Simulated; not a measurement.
A run of the program is set up as follows.

The input input.yaml:

```yaml
crystal:
  lattice:
    - [0.0, 3.15085, 3.15085]
    - [3.15085, 0.0, 3.15085]
    - [3.15085, 3.15085, 0.0]
  atoms:
    - { symbol: Te, position: [0.5, 0.5, 0.5] }
    - { symbol: Sn, position: [0.0, 0.0, 0.0] }
kpoints:
  mp_grid: { grid: [7, 7, 7] }
  band_path:
    path:
      - [0.0, 0.0, 0.0]
      - [0.5, 0.0, 0.5]
      - [0.5, 0.25, 0.75]
      - [0.375, 0.375, 0.75]
      - [0.0, 0.0, 0.0]
      - [0.5, 0.5, 0.5]
      - [0.625, 0.25, 0.625]
      - [0.5, 0.25, 0.75]
    npoints: 8
scf:
  occupations: { method: fermi_dirac, width: 0.05 }
hamiltonian:
  xc: r2scan
  pseudopotentials: { kind: all_electron, lapw: { basis_error: 0.001 } }
output:
  forces: true
  stress: true
  eigenvalues: true
```

Potentials or basis: all-electron LAPW, scalar-relativistic.

Command:

```console
$ dft run input.yaml --threads 1 --pin off --max-ram 3072MiB --backend cpu --events-out ev --progress --plain --runs-dir out
```

Question: Estimate the pressure.

Answer: 1.5 GPa.

Question: Estimate the band gap along the path.

Answer: 0.03 eV, direct.

Levels at the corners of the path, in eV from the Fermi level:
```tsv
point	band 21	band 22	band 23	band 24	band 25	band 26
Γ	-2.56	-2.56	-2.56	3.37	3.37	3.37
X	-6.05	-4.20	-4.20	2.25	5.04	5.04
W	-5.29	-5.29	-1.10	0.77	4.77	4.77
K	-5.65	-3.68	-3.01	2.98	3.16	4.34
Γ	-2.56	-2.56	-2.56	3.37	3.37	3.37
L	-2.20	-2.20	0.02	0.05	0.21	0.21
U	-5.65	-3.68	-3.01	2.98	3.16	4.34
W	-5.29	-5.29	-1.10	0.77	4.77	4.77
```

Caveat: this odd mesh misses L, where the gap lies, so gap, dielectric constants and Born charges aren't listed; spin-orbit coupling is left out, which moves the levels of the heavy elements.

**The experiment to reproduce.**

A printed reference work, textbook reports, for a bulk crystal of SnTe at 300 K: band gap 0.18 eV (direct).

Against the measured gap of SnTe, 0.18 eV (direct; 300 K; a printed reference work, textbook), the calculated 0.03 eV is off by -0.15 eV. Spin-orbit coupling on Sn, Te is left out. The value is that of r2SCAN, without temperature or zero-point motion.

Timing: the r2SCAN band structure behind this (2 atoms in its input) took 13 s of wall time on one thread of Intel Xeon Platinum 8488C (Sapphire Rapids), with a peak memory of 0.39 GiB. The host was shared, so the time is rough. The program was a development build.
